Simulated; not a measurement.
Runs of the program on Mg. The structure is hexagonal, space group P6_3/mmc (No. 194). Conventional cell: a = 3.177 Å, b = 3.177 Å, c = 10.319 Å, α = 90.00°, β = 90.00°, γ = 120.00°. Around Mg (site symmetry -6m2) lie 12 Mg at 3.17 to 3.18 Å. Mg (site symmetry -3m) is surrounded by 12 Mg at 3.17 to 3.18 Å.

```tsv
level	cutoff (eV)	pressure (GPa)
PBEsol	95	0.2
r2SCAN	95	0.2
PBE	95	(a)
LDA	96	-1.3
```

Alike in all rows: task band structure; potentials or basis all-electron LAPW, scalar-relativistic; no spin polarisation; cell as given; k mesh 10 × 10 × 3; smearing fermi-dirac 0.05 eV; basis error allowed 0.002 eV/atom.

Question: Fill in the values left out.

Answer: (a) 0.9.

Run times: 4 timed runs behind this (inputs of 4 atoms) took 3.8 to 4.7 s of wall time each, on 2 threads of Arm Neoverse V1. The hosts were shared, so the times are rough. The program was a development build.
